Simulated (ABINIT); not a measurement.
# GaP (P6_3mc) in ABINIT: convergence with boxcutmin

Aim: find how far boxcutmin must go before the results for GaP settle, at BLYP. This setting moves, with any that are tied to it; all else stays.

Everything below comes from runs of ABINIT 10.8.3 (patched build). Logs are shortened: lines on timing, memory, paths and dates and some standing lists are left out, and cuts for length are marked. The log counts tension as positive stress, the text compression.

## (1) The crystal as given

Symmetry: P6_3mc, No. 186, hexagonal system. The conventional cell has a = 3.842 Å, b = 3.842 Å, c = 6.333 Å, α = 90.00°, β = 90.00°, γ = 120.00°. Around Ga (site symmetry 3m) lie 4 P at 2.36 to 2.37 Å. P (site symmetry 3m) has 4 Ga at 2.36 to 2.37 Å as nearest neighbours.

Measurements of this composition are mostly on another form, of space group No. 216.

## (2) With boxcutmin 1.3

run.abi reads:

```
pp_dirpath "./"
pseudos "Ga.upf, P.upf"

acell 3*1.0 Angstrom
rprim
     3.8417188846     0.0000000000     0.0000000000
    -1.9208594423     3.3270261483     0.0000000000
     0.0000000000     0.0000000000     6.3329327300
ntypat 2
znucl 31 15
natom 4
typat 1 1 2 2
xred
     0.3333333333     0.6666666667     0.0000544900
     0.6666666667     0.3333333333     0.5000544900
     0.3333333333     0.6666666667     0.3739455100
     0.6666666667     0.3333333333     0.8739455100

ecut 1088.455450 eV

kptopt 1
ngkpt 7 7 3
nshiftk 1
shiftk 0.0 0.0 0.0

ixc -106131

nband 22
occopt 7
tsmear 0.00183747

nstep 100
tolvrs 1.0e-10
boxcutmin 1.3

iomode 3
prtwf 0
prtden 0
prteig 0
prtebands 0
enunit 1
prtvol 2
```

Potentials or basis: PseudoDojo NC SR PBE v0.5 standard.

Run with:

```
$ abinit run.abi > log 2>&1
```

run.abo:

```text
.Version 10.8.3 of ABINIT
 Symmetries : space group P6_3 m c (#186); Bravais hP (primitive hexag.)
================================================================================
 Values of the parameters that define the memory need of the present run
     intxc =       0    ionmov =       0      iscf =       7    lmnmax =       6
     lnmax =       6     mgfft =      48  mpssoang =       3    mqgrid =    3408
     natom =       4  nloc_mem =       1    nspden =       1   nspinor =       1
    nsppol =       1      nsym =      12    n1xccc =    2501    ntypat =       2
    occopt =       7   xclevel =       2
       mpw =        6629          nfft =       43200          nkpt =          16
================================================================================
================================================================================

--------------------------------------------------------------------------------
------------- Echo of variables that govern the present computation ------------
--------------------------------------------------------------------------------
 -outvars: echo values of preprocessed input variables --------
            acell      1.8897261259E+00  1.8897261259E+00  1.8897261259E+00 Bohr
              amu      6.97230000E+01  3.09737620E+01
        boxcutmin      1.30000000E+00
             ecut      4.00000000E+01 Hartree
           enunit           1
              ixc     -106131
         kptrlatt        7    0    0      0    7    0      0    0    3
          kptrlen      3.59025253E+01
            natom           4
            nband          22
            ngfft          30      30      48
             nkpt          16
            nstep         100
             nsym          12
           ntypat           2
           occopt           7
           prtden           0
        prtebands           0
           prteig           0
           prtvol           2
            prtwf           0
            rprim      3.8417188846E+00  0.0000000000E+00  0.0000000000E+00
                      -1.9208594423E+00  3.3270261483E+00  0.0000000000E+00
                       0.0000000000E+00  0.0000000000E+00  6.3329327300E+00
          spgroup         186
           tolvrs      1.00000000E-10
           tsmear      1.83747000E-03 Hartree
            typat      1  1  2  2
           xangst     -4.9342428020E-17  2.2180174322E+00  3.4508150446E-04
                       1.9208594423E+00  1.1090087161E+00  3.1668114465E+00
                      -4.9342428020E-17  2.2180174322E+00  2.3681717595E+00
                       1.9208594423E+00  1.1090087161E+00  5.5346381245E+00
            xcart     -9.3243675345E-17  4.1914454893E+00  6.5210953454E-04
                       3.6298982723E+00  2.0957227447E+00  5.9844063263E+00
                      -9.3243675345E-17  4.1914454893E+00  4.4751960446E+00
                       3.6298982723E+00  2.0957227447E+00  1.0458950261E+01
             xred      3.3333333333E-01  6.6666666667E-01  5.4490000000E-05
                       6.6666666667E-01  3.3333333333E-01  5.0005449000E-01
                       3.3333333333E-01  6.6666666667E-01  3.7394551000E-01
                       6.6666666667E-01  3.3333333333E-01  8.7394551000E-01
            znucl       31.00000   15.00000

================================================================================

 chkinp: Checking input parameters for consistency.

================================================================================
== DATASET  1 ==================================================================

[... 197 lines left out ...]
 frms,max,avg= 5.6213995E-04 9.7365495E-04   0.000E+00  0.000E+00  6.869E-04 h/b

 cartesian forces (eV/Angstrom) at end:
    1      0.00000000000000     0.00000000000000     0.05006735038227
    2     -0.00000000000000     0.00000000000000     0.05006735038227
    3     -0.00000000000000    -0.00000000000000    -0.05006735038227
    4     -0.00000000000000    -0.00000000000000    -0.05006735038227
 frms,max,avg= 2.8906398E-02 5.0067350E-02   0.000E+00  0.000E+00  3.532E-02 e/A
 length scales=  1.889726125908  1.889726125908  1.889726125908 bohr
              =  1.000000000000  1.000000000000  1.000000000000 angstroms
 Fermi (or HOMO) energy (eV) =   5.85370   Average Vxc (eV)=  -9.25863
 Eigenvalues (   eV  ) for nkpt=  16  k points:
 kpt#   1, nband= 22, wtk=  0.00680, kpt=  0.0000  0.0000  0.0000 (reduced coord)
  -9.90127   -9.81924   -9.81080   -9.80969   -9.79668   -9.79534   -9.72441   -9.72385
  -9.70402   -9.70367   -7.72431   -5.69187   -1.85816    3.63826    3.63846    4.69033
   4.87082    4.87090    6.23967    6.59225    8.54755    8.55002
 kpt#   2, nband= 22, wtk=  0.04082, kpt=  0.1429  0.0000  0.0000 (reduced coord)
  -9.90661   -9.82984   -9.81281   -9.80382   -9.78969   -9.78766   -9.72727   -9.72337
  -9.70856   -9.70195   -7.48944   -5.50164   -1.74804    2.23363    3.25303    3.29759
   4.41689    4.60264    7.11086    7.50813    8.67147    9.01512
 kpt#   3, nband= 22, wtk=  0.04082, kpt=  0.2857  0.0000  0.0000 (reduced coord)
  -9.91980   -9.86770   -9.80165   -9.79276   -9.77283   -9.77102   -9.73402   -9.71832
  -9.71777   -9.69765   -6.83058   -5.02028   -1.69106    0.71530    1.19254    2.60896
   3.60184    4.07363    6.83903    7.90675    9.18148    9.57873
 kpt#   4, nband= 22, wtk=  0.04082, kpt=  0.4286  0.0000  0.0000 (reduced coord)
  -9.93027   -9.89607   -9.79384   -9.78719   -9.75910   -9.75874   -9.74005   -9.72368
  -9.71003   -9.69333   -5.96389   -4.72668   -2.00247   -0.51561    0.65088    2.20680
   2.65610    3.71696    6.54500    7.77744    8.85394    9.59851
 kpt#   5, nband= 22, wtk=  0.04082, kpt=  0.1429  0.1429  0.0000 (reduced coord)
[... 32 lines left out ...]
  -9.90097   -9.87228   -9.79795   -9.79258   -9.78346   -9.77987   -9.72518   -9.72194
  -9.71264   -9.70587   -6.71410   -5.84386   -0.66186    0.86397    1.80217    2.68541
   3.42017    3.44526    7.63259    8.22766    9.36627    9.46912
 kpt#  14, nband= 22, wtk=  0.16327, kpt=  0.2857  0.1429  0.3333 (reduced coord)
  -9.91382   -9.89570   -9.78877   -9.78425   -9.77434   -9.76882   -9.72843   -9.72339
  -9.71000   -9.70357   -5.95826   -5.23327   -1.50340   -0.61169    1.61467    2.03034
   2.61234    3.35484    7.14224    8.16413    8.86077    9.60193
 kpt#  15, nband= 22, wtk=  0.08163, kpt=  0.4286  0.1429  0.3333 (reduced coord)
  -9.91880   -9.90638   -9.78499   -9.78030   -9.77229   -9.76475   -9.72957   -9.72104
  -9.70954   -9.70224   -5.38890   -4.95406   -1.98304   -1.47659    1.40448    2.30997
   2.31259    3.11890    7.06126    7.79490    8.83483    9.19562
 kpt#  16, nband= 22, wtk=  0.08163, kpt=  0.2857  0.2857  0.3333 (reduced coord)
  -9.91370   -9.90624   -9.78433   -9.77861   -9.77183   -9.76736   -9.72474   -9.72134
  -9.71290   -9.70892   -5.26597   -4.89699   -1.85262   -1.43112    0.80946    1.64382
   2.40985    3.07047    7.62039    8.18445    8.83098   10.63941
 Total charge density [el/Bohr^3]
)     Maximum=    1.8994E+00  at reduced coord.    0.7333    0.4333    0.5208
)Next maximum=    1.8994E+00  at reduced coord.    0.7000    0.4333    0.5208
)     Minimum=    5.0673E-05  at reduced coord.    0.3333    0.6667    0.0000
)Next minimum=    5.0673E-05  at reduced coord.    0.6667    0.3333    0.5000
   Integrated=    3.6000E+01

--- !EnergyTerms
iteration_state     : {dtset: 1, }
comment             : Components of total free energy in Hartree
kinetic             :  1.30071422191117E+02
hartree             :  5.23783276616200E+01
xc                  : -4.56407230054205E+01
Ewald energy        : -9.63911332052062E+01
psp_core            :  4.31720606725184E+00
local_psp           : -1.37275559978678E+02
non_local_psp       : -7.39456214839083E+01
internal            : -1.66486081753224E+02
'-kT*entropy'       : -6.67703157580264E-18
total_energy        : -1.66486081753224E+02
total_energy_eV     : -4.53031707516696E+03
band_energy         : -7.37616394177782E+00
...

 Cartesian components of stress tensor (hartree/bohr^3)
  sigma(1 1)= -2.09025494E-04  sigma(3 2)=  0.00000000E+00
  sigma(2 2)= -2.09025494E-04  sigma(3 1)=  0.00000000E+00
  sigma(3 3)= -2.27732239E-04  sigma(2 1)=  0.00000000E+00

-Cartesian components of stress tensor (GPa)         [Pressure=  6.3332E+00 GPa]
- sigma(1 1)= -6.14974236E+00  sigma(3 2)=  0.00000000E+00
- sigma(2 2)= -6.14974237E+00  sigma(3 1)=  0.00000000E+00
- sigma(3 3)= -6.70011380E+00  sigma(2 1)=  0.00000000E+00

== END DATASET(S) ==============================================================
================================================================================

 -outvars: echo values of variables after computation  --------
            acell      1.8897261259E+00  1.8897261259E+00  1.8897261259E+00 Bohr
           etotal     -1.6648608175E+02
            fcart      1.4593804313E-23  3.6526144842E-23  9.7365494632E-04
                      -4.8519414469E-24  2.8451251948E-24  9.7365494632E-04
                      -4.8899214191E-24 -1.9718526639E-23 -9.7365494632E-04
                      -4.8519414469E-24 -1.9652743397E-23 -9.7365494632E-04
            rprim      3.8417188846E+00  0.0000000000E+00  0.0000000000E+00
                      -1.9208594423E+00  3.3270261483E+00  0.0000000000E+00
                       0.0000000000E+00  0.0000000000E+00  6.3329327300E+00
           strten     -2.0902549427E-04 -2.0902549444E-04 -2.2773223942E-04
                       0.0000000000E+00  0.0000000000E+00  0.0000000000E+00
           xangst     -4.9342428020E-17  2.2180174322E+00  3.4508150446E-04
                       1.9208594423E+00  1.1090087161E+00  3.1668114465E+00
                      -4.9342428020E-17  2.2180174322E+00  2.3681717595E+00
                       1.9208594423E+00  1.1090087161E+00  5.5346381245E+00
             xred      3.3333333333E-01  6.6666666667E-01  5.4490000000E-05
                       6.6666666667E-01  3.3333333333E-01  5.0005449000E-01
                       3.3333333333E-01  6.6666666667E-01  3.7394551000E-01
                       6.6666666667E-01  3.3333333333E-01  8.7394551000E-01
 Calculation completed.
```

Run time: 66 s. Hardware: 1 thread of Arm Neoverse V1, shared host; peak memory 0.09 GiB.

Results:

- Free energy: -4530.3171 eV
- Pressure: 6.3 GPa
- Largest force: 0.050 eV/Å
- Band gap on the k mesh: 1.37 eV, direct
- Valence electrons inside the program's atomic spheres: Ga 10.88; P 2.84

## (3) With boxcutmin 1.5

run.abi: that of step 2 with these lines changed.

```diff
@@ -33,3 +33,3 @@
 tolvrs 1.0e-10
-boxcutmin 1.3
+boxcutmin 1.5
```

Potentials or basis: PseudoDojo NC SR PBE v0.5 standard.

Run with:

```
$ abinit run.abi > log 2>&1
```

Wall time 68 s (1 thread of Arm Neoverse V1, shared host); peak memory 0.1 GiB.

Results (log left out):

```
Free energy                                           : -4530.3094 eV
Pressure                                              : 6.2 GPa
Largest force                                         : 0.012 eV/Å
Band gap on the k mesh                                : 1.37 eV, direct
Valence electrons inside the program's atomic spheres : Ga 10.86; P 2.82
```

## (4) With boxcutmin 1.7

run.abi: that of step 3 with these lines changed.

```diff
@@ -33,3 +33,3 @@
 tolvrs 1.0e-10
-boxcutmin 1.5
+boxcutmin 1.7
```

Run with:

```
$ abinit run.abi > log 2>&1
```

Run time: 82 s. Hardware: 1 thread of Arm Neoverse V1, shared host; peak memory 0.11 GiB.

Results (log left out):

```
Free energy                                           : -4530.3076 eV
Pressure                                              : 6.2 GPa
Largest force                                         : 0.011 eV/Å
Band gap on the k mesh                                : 1.37 eV, direct
Valence electrons inside the program's atomic spheres : Ga 10.86; P 2.83
```

## (5) With boxcutmin 1.85

run.abi: that of step 4 with these lines changed.

```diff
@@ -33,3 +33,3 @@
 tolvrs 1.0e-10
-boxcutmin 1.7
+boxcutmin 1.85
```

Run with:

```
$ abinit run.abi > log 2>&1
```

Wall time 90 s (1 thread of Arm Neoverse V1, shared host); peak memory 0.12 GiB.

It converged, with:

- Free energy: -4530.3077 eV
- Pressure: 6.2 GPa
- Largest force: 0.011 eV/Å
- Band gap on the k mesh: 1.37 eV, direct
- Valence electrons inside the program's atomic spheres: Ga 10.87; P 2.82

## (6) With boxcutmin 2

run.abi: that of step 5 with these lines changed.

```diff
@@ -33,3 +33,3 @@
 tolvrs 1.0e-10
-boxcutmin 1.85
+boxcutmin 2.0
```

Potentials or basis: PseudoDojo NC SR PBE v0.5 standard.

Run with:

```
$ abinit run.abi > log 2>&1
```

Wall time 1.8 min (1 thread of Arm Neoverse V1, shared host); peak memory 0.13 GiB.

Results (log left out):

```yaml
Free_energy: -4530.3077 eV
Pressure: 6.2 GPa
Largest_force: 0.011 eV/Å
Band_gap_on_the_k_mesh: 1.37 eV, direct
Valence_electrons_inside_the_program's_atomic_spheres: Ga 10.86; P 2.82
```

## (7) With boxcutmin 2.3

run.abi: that of step 6 with these lines changed.

```diff
@@ -33,3 +33,3 @@
 tolvrs 1.0e-10
-boxcutmin 2.0
+boxcutmin 2.3
```

Run with:

```
$ abinit run.abi > log 2>&1
```

Run time: 2.1 min. Hardware: 1 thread of Arm Neoverse V1, shared host; peak memory 0.15 GiB.

It converged, with:

```yaml
Free_energy: -4530.3077 eV
Pressure: 6.2 GPa
Largest_force: 0.011 eV/Å
Band_gap_on_the_k_mesh: 1.37 eV, direct
Valence_electrons_inside_the_program's_atomic_spheres: Ga 10.87; P 2.82
```

## (8) With boxcutmin 2.7

run.abi: that of step 7 with these lines changed.

```diff
@@ -33,3 +33,3 @@
 tolvrs 1.0e-10
-boxcutmin 2.3
+boxcutmin 2.7
```

Run with:

```
$ abinit run.abi > log 2>&1
```

Run time: 3 min. Hardware: 1 thread of Arm Neoverse V1, shared host; peak memory 0.2 GiB.

The run converged. Its results:

```
Free energy                                           : -4530.3077 eV
Pressure                                              : 6.2 GPa
Largest force                                         : 0.011 eV/Å
Band gap on the k mesh                                : 1.37 eV, direct
Valence electrons inside the program's atomic spheres : Ga 10.86; P 2.82
```

## (9) Summary

| boxcutmin | energy less the tightest run, at zero smearing (meV/atom) | pressure (GPa) | largest force (eV/Å) | SCF cycles | CPU time (s) | peak memory (GiB) |
| --- | --- | --- | --- | --- | --- | --- |
| 1.3 | -2.33 | 6.33 | 0.050 | 12 | 66 | 0.09 |
| 1.5 | -0.41 | 6.18 | 0.012 | 12 | 68 | 0.1 |
| 1.7 | 0.03 | 6.15 | 0.011 | 13 | 82 | 0.11 |
| 1.85 | 0.00 | 6.15 | 0.011 | 13 | 90 | 0.12 |
| 2 | 0.00 | 6.15 | 0.011 | 13 | 110 | 0.13 |
| 2.3 | 0.00 | 6.15 | 0.011 | 14 | 120 | 0.15 |
| 2.7 | 0.00 | 6.15 | 0.011 | 14 | 180 | 0.2 |

Against the tightest run, the energy stays within 1 meV/atom from 1.5 on; the pressure stays within 0.1 GPa from 1.5 on; the largest force stays within 0.005 eV/Å from 1.5 on. The tightest run that finished is the yardstick and may itself not be fully converged.

Caveats: the potentials were made for another functional, which shifts forces and pressure; an odd mesh through Γ misses points on the zone boundary, where band edges often lie.
